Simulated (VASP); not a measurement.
# SiO2 (P3_121) in VASP: reference runs, part 2 of 2

VASP 6.6.1.

## Step 3: Single point, PBE (atoms moved at random, drawn with an rms of 0.05 Å)

Input file INCAR:

```
PREC     = Accurate       # precision mode
ENCUT    = 520            # plane-wave cutoff, eV
EDIFF    = 1E-7           # SCF threshold, eV
ISMEAR   = -1             # smearing method
SIGMA    = 0.05           # smearing width, eV
LREAL    = False          # projectors in reciprocal space
LASPH    = True           # aspherical terms in the spheres
NELM     = 100            # most SCF steps
ALGO     = Normal         # electronic algorithm
ISIF     = 2              # what is computed and relaxed
LWAVE    = False          # write WAVECAR
LCHARG   = False          # write CHGCAR
GGA      = PE             # functional
NBANDS   = 34             # bands
```

Input file KPOINTS:

```
regular mesh
0
Gamma
  6 6 5
```

Input file POSCAR:

```
SiO2
1.0
    4.9149661767      0.0000000000      0.0000000000
   -2.4574830884      4.2564855678      0.0000000000
    0.0000000000      0.0000000000      5.4313011400
Si O
3 6
Direct
    0.4725800000      0.0054010000      0.3325490000
   -0.0016270000      0.4710350000      0.6643020000
    0.5277870000      0.5368860000      0.0027550000
    0.8575330000      0.6065630000      0.8853780000
    0.7306570000      0.1464890000      0.5470290000
    0.4025930000      0.2642810000      0.2150790000
    0.1497310000      0.7230090000      0.4449390000
    0.5837540000      0.8527640000      0.1207260000
    0.2653420000      0.4047100000      0.7864300000
```

Potentials or basis: VASP PAW PBE potentials, release 64 (Si, O).

Command:

```
> cat potpaw_PBE.64/Si/POTCAR potpaw_PBE.64/O/POTCAR > POTCAR
> mpirun -np 1 vasp_std > vasp.out
```

OUTCAR:

```text
PREC = Accurate
   ENCUT = 520
   EDIFF = 1E-7
   ISMEAR = -1
   LREAL = False
   LASPH = True
   NELM = 100
   ISIF = 2
   GGA = PE

 ion  position               nearest neighbor table
   1  0.473  0.005  0.333-   5 1.60   6 1.61   8 1.61   7 1.62   3 3.03   2 3.04   3 3.07   2 3.07

   2  0.998  0.471  0.664-   5 1.61   7 1.61   9 1.64   4 1.68   1 3.04   3 3.07   1 3.07   3 3.10

   3  0.528  0.537  0.003-   8 1.57   4 1.61   9 1.62   6 1.64   1 3.03   1 3.07   2 3.07   2 3.10

   4  0.858  0.607  0.885-   3 1.61   2 1.68
   5  0.731  0.146  0.547-   1 1.60   2 1.61
   6  0.403  0.264  0.215-   1 1.61   3 1.64
   7  0.150  0.723  0.445-   2 1.61   1 1.62
[... 1106 lines left out ...]
  in kB       39.2874645     71.8239258     41.9668568      5.3645009      8.0379448      8.2012886
  external PRESSURE =      51.0260824 kB  Pullay stress =       0.0000000 kB

 VOLUME and BASIS-vectors are now :
 -----------------------------------------------------------------------------
  energy-cutoff  :      520.00
  volume of cell :      113.63
      direct lattice vectors                 reciprocal lattice vectors
     4.914966177  0.000000000  0.000000000     0.203460200  0.117467801  0.000000000
    -2.457483088  4.256485568  0.000000000     0.000000000  0.234935602  0.000000000
     0.000000000  0.000000000  5.431301140     0.000000000  0.000000000  0.184117944

 POSITION                                       TOTAL-FORCE (eV/Angst)
 -----------------------------------------------------------------------------------
      2.30944      0.02299      1.80617        -0.561521     -0.434482     -0.157585
      3.74941      2.00495      3.60802         0.037899      0.488207      1.523703
      1.27467      2.28525      0.01496         0.435974     -1.519315     -0.413526
      2.72413      2.58183      4.80875         1.457992     -0.590164     -1.244670
      3.23116      0.62353      2.97108         0.174422     -0.090941      0.468734
      1.32926      1.12491      1.16816        -0.046517      0.410974     -0.122956
     -1.04086      3.07748      2.41660        -0.421840      0.183949      0.053775
      0.77348      3.62978      0.65570        -0.252684      1.416000      0.237198
      0.30958      1.72264      4.27134        -0.823725      0.135772     -0.344671
 -----------------------------------------------------------------------------------
    total drift:                               -0.000166     -0.000145     -0.001418

  FREE ENERGIE OF THE ION-ELECTRON SYSTEM (eV)
  ---------------------------------------------------
  free  energy   TOTEN  =       -70.9285250123 eV

  energy  without entropy=      -70.9285250122  energy(sigma->0) =      -70.92852501
```

OSZICAR:

```text
N       E                     dE             d eps       ncg     rms          rms(c)
DAV:   1     0.276119751692E+03    0.27612E+03   -0.25258E+04  6256   0.131E+03
DAV:   2    -0.621197901698E+02   -0.33824E+03   -0.32736E+03  8088   0.302E+02
DAV:   3    -0.801937144934E+02   -0.18074E+02   -0.17995E+02  7974   0.735E+01
DAV:   4    -0.803865636933E+02   -0.19285E+00   -0.19267E+00  7800   0.857E+00
DAV:   5    -0.803892800435E+02   -0.27164E-02   -0.27149E-02  7976   0.100E+00    0.254E+01
DAV:   6    -0.708924168805E+02    0.94969E+01   -0.34125E+01  7328   0.313E+01    0.122E+01
DAV:   7    -0.709140512769E+02   -0.21634E-01   -0.10383E+00  7808   0.497E+00    0.439E+00
DAV:   8    -0.709145638058E+02   -0.51253E-03   -0.49420E-02  7720   0.164E+00    0.173E+00
DAV:   9    -0.709269479130E+02   -0.12384E-01   -0.27206E-02  7360   0.116E+00    0.332E-01
DAV:  10    -0.709280544297E+02   -0.11065E-02   -0.14499E-03  7874   0.217E-01    0.155E-01
DAV:  11    -0.709284971391E+02   -0.44271E-03   -0.38110E-04  6928   0.131E-01    0.188E-02
DAV:  12    -0.709285146275E+02   -0.17488E-04   -0.18358E-05  8032   0.351E-02    0.857E-03
DAV:  13    -0.709285237862E+02   -0.91587E-05   -0.13733E-05  7072   0.243E-02    0.719E-03
DAV:  14    -0.709285247691E+02   -0.98289E-06   -0.12477E-06  8344   0.101E-02    0.487E-03
DAV:  15    -0.709285249948E+02   -0.22575E-06   -0.73809E-07  7048   0.495E-03    0.190E-03
DAV:  16    -0.709285250123E+02   -0.17466E-07   -0.79079E-08  5720   0.217E-03
   1 F= -.70928525E+02 E0= -.70928525E+02  d E =-.118984E-09
```

stdout:

```text
POSCAR found type information on POSCAR SiO
 POSCAR found :  2 types and       9 ions
 scaLAPACK will be used
 LDA part: xc-table for (Slater+PW92), standard interpolation
 POSCAR, INCAR and KPOINTS ok, starting setup
 FFT: planning ... GRIDC
 FFT: planning ... GRID_SOFT
 FFT: planning ... GRID
 WAVECAR not read
 entering main loop
```

Results:

```yaml
Free_energy: -70.9285 eV
Pressure: 5.1 GPa
Largest_force: 2.006 eV/Å
Band_gap_on_the_k_mesh: 5.83 eV, indirect (least direct gap 6.14 eV)
```

Forces on the atoms (eV/Å):
```
Si  -0.562 -0.434 -0.158
Si   0.038  0.488  1.524
Si   0.436 -1.519 -0.414
O    1.458 -0.590 -1.245
O    0.174 -0.091  0.469
O   -0.047  0.411 -0.123
O   -0.422  0.184  0.054
O   -0.253  1.416  0.237
O   -0.824  0.136 -0.345
```

Caveat: an odd mesh through Γ misses points on the zone boundary, where band edges often lie.
